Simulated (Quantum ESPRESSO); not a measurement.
Set up this calculation in Quantum ESPRESSO 7.5, as the native input.

```yaml
Task: band structure
Functional: PBEsol
Potentials_or_basis: GBRV 1.5 PBEsol
Cutoff: 612 eV
Density_cutoff: 4898 eV
k_mesh: 9 × 7 × 6
Occupations: fermi-dirac, width 0.05 eV
Spin: collinear spin, ferromagnetic start
Starting_moments: "[1.0, 1.0, 1.0, 1.0] μB"
Mixing_beta: 0.3
Most_SCF_iterations: 120
SCF_threshold: 8e-10 Ry
```

The system is TiNi.

```
Ni Ti
1.0
     2.88370    0.00000    0.00000
     0.00000    4.10620    0.00000
    -0.64457    0.00000    4.62268
Ni Ti
2 2
Direct
  0.03870 0.75000 0.17480
  0.96130 0.25000 0.82520
  0.58870 0.25000 0.28160
  0.41130 0.75000 0.71840
```

These files were run (other wordings do the same):

pw.in

```
&CONTROL
  calculation = 'scf'
  prefix = 'pwscf'
  outdir = './tmp'
  pseudo_dir = './pseudo'
  tprnfor = .true.
  tstress = .true.
  disk_io = 'low'
/
&SYSTEM
  ibrav = 0
  celldm(1) = 8
  nat = 4
  ntyp = 2
  ecutwfc = 45
  ecutrho = 360
  nbnd = 43
  occupations = 'smearing'
  smearing = 'fd'
  degauss = 0.00367493
  nspin = 2
  starting_magnetization(1) = 0.0556
  starting_magnetization(2) = 0.0833
/
&ELECTRONS
  conv_thr = 8d-10
  electron_maxstep = 120
  mixing_beta = 0.3
/
ATOMIC_SPECIES
Ni    58.6934 ni_pbesol_v1.4.uspp.F.UPF
Ti    47.8670 ti_pbesol_v1.4.uspp.F.UPF
CELL_PARAMETERS alat
  0.6811754031979   0.0000000000000   0.0000000000000
  0.0000000000000   0.9699491766173   0.0000000000000
 -0.1522587042250   0.0000000000000   1.0919492780622
ATOMIC_POSITIONS crystal
Ni     0.0387000000    0.7500000000    0.1748000000
Ni     0.9613000000    0.2500000000    0.8252000000
Ti     0.5887000000    0.2500000000    0.2816000000
Ti     0.4113000000    0.7500000000    0.7184000000
K_POINTS automatic
9 7 6 0 0 0
```

bands.in

```
&CONTROL
  calculation = 'bands'
  prefix = 'pwscf'
  outdir = './tmp'
  pseudo_dir = './pseudo'
  disk_io = 'low'
  verbosity = 'high'
/
&SYSTEM
  ibrav = 0
  celldm(1) = 8
  nat = 4
  ntyp = 2
  ecutwfc = 45
  ecutrho = 360
  nbnd = 43
  occupations = 'smearing'
  smearing = 'fd'
  degauss = 0.00367493
  nspin = 2
  starting_magnetization(1) = 0.0556
  starting_magnetization(2) = 0.0833
/
&ELECTRONS
  conv_thr = 1d-08
  electron_maxstep = 120
  mixing_beta = 0.3
  diago_full_acc = .true.
  startingwfc = 'random'
/
ATOMIC_SPECIES
Ni    58.6934 ni_pbesol_v1.4.uspp.F.UPF
Ti    47.8670 ti_pbesol_v1.4.uspp.F.UPF
CELL_PARAMETERS alat
  0.6811754031979   0.0000000000000   0.0000000000000
  0.0000000000000   0.9699491766173   0.0000000000000
 -0.1522587042250   0.0000000000000   1.0919492780622
ATOMIC_POSITIONS crystal
Ni     0.0387000000    0.7500000000    0.1748000000
Ni     0.9613000000    0.2500000000    0.8252000000
Ti     0.5887000000    0.2500000000    0.2816000000
Ti     0.4113000000    0.7500000000    0.7184000000
K_POINTS crystal
60
 0.0000000000  0.0000000000  0.0000000000 1
 0.0000000000  0.0000000000  0.1000000000 1
 0.0000000000  0.0000000000  0.2000000000 1
 0.0000000000  0.0000000000  0.3000000000 1
 0.0000000000  0.0000000000  0.4000000000 1
 0.0000000000  0.0000000000  0.5000000000 1
-0.0582787167  0.0000000000  0.5130266622 1
-0.1165574335  0.0000000000  0.5260533245 1
-0.1748361502  0.0000000000  0.5390799867 1
-0.2331148670  0.0000000000  0.5521066489 1
-0.2913935837  0.0000000000  0.5651333111 1
-0.3496723005  0.0000000000  0.5781599734 1
-0.4079510172  0.0000000000  0.5911866356 1
-0.4662297340  0.0000000000  0.6042132978 1
-0.5000000000  0.0000000000  0.5000000000 1
-0.5000000000  0.0833333333  0.5000000000 1
-0.5000000000  0.1666666667  0.5000000000 1
-0.5000000000  0.2500000000  0.5000000000 1
-0.5000000000  0.3333333333  0.5000000000 1
-0.5000000000  0.4166666667  0.5000000000 1
-0.5000000000  0.5000000000  0.5000000000 1
-0.5337702660  0.5000000000  0.3957867022 1
-0.5253276995  0.5000000000  0.2968400266 1
-0.5168851330  0.5000000000  0.1978933511 1
-0.5084425665  0.5000000000  0.0989466755 1
-0.5000000000  0.5000000000  0.0000000000 1
-0.5000000000  0.4166666667  0.0000000000 1
-0.5000000000  0.3333333333  0.0000000000 1
-0.5000000000  0.2500000000  0.0000000000 1
-0.5000000000  0.1666666667  0.0000000000 1
-0.5000000000  0.0833333333  0.0000000000 1
-0.5000000000  0.0000000000  0.0000000000 1
-0.5084425665  0.0000000000  0.0989466755 1
-0.5168851330  0.0000000000  0.1978933511 1
-0.5253276995  0.0000000000  0.2968400266 1
-0.5337702660  0.0000000000  0.3957867022 1
-0.4662297340  0.5000000000  0.6042132978 1
-0.4144264302  0.5000000000  0.5926340425 1
-0.3626231264  0.5000000000  0.5810547872 1
-0.3108198227  0.5000000000  0.5694755319 1
-0.2590165189  0.5000000000  0.5578962766 1
-0.2072132151  0.5000000000  0.5463170213 1
-0.1554099113  0.5000000000  0.5347377659 1
-0.1036066076  0.5000000000  0.5231585106 1
-0.0518033038  0.5000000000  0.5115792553 1
 0.0000000000  0.5000000000  0.5000000000 1
 0.0000000000  0.5000000000  0.4166666667 1
 0.0000000000  0.5000000000  0.3333333333 1
 0.0000000000  0.5000000000  0.2500000000 1
 0.0000000000  0.5000000000  0.1666666667 1
 0.0000000000  0.5000000000  0.0833333333 1
 0.0000000000  0.5000000000  0.0000000000 1
 0.0000000000  0.0000000000  0.5000000000 1
 0.0000000000  0.0714285714  0.5000000000 1
 0.0000000000  0.1428571429  0.5000000000 1
 0.0000000000  0.2142857143  0.5000000000 1
 0.0000000000  0.2857142857  0.5000000000 1
 0.0000000000  0.3571428571  0.5000000000 1
 0.0000000000  0.4285714286  0.5000000000 1
 0.0000000000  0.5000000000  0.5000000000 1
```

Potentials or basis: GBRV 1.5 PBEsol.

Launch:

```bash
$ OMP_NUM_THREADS=1 mpirun -n 2 pw.x -nk 2 -in pw.in > pw.out
$ OMP_NUM_THREADS=1 mpirun -n 2 pw.x -nk 2 -in bands.in > bands.out
```

It gave:

- Pressure: -6.0 GPa
- Largest force: 0.138 eV/Å
- Band gap on the k mesh: none (metal or under the smearing width)
- Net moment: 0.00 μB per cell
- Absolute moment: 0.00 μB per cell
- Valence electrons inside the program's atomic spheres: Ni 16.82; Ti 9.84

Wall time 5.6 min on 2 MPI ranks on Arm Neoverse V2, with other jobs on the host, peak memory 0.54 GiB a rank.
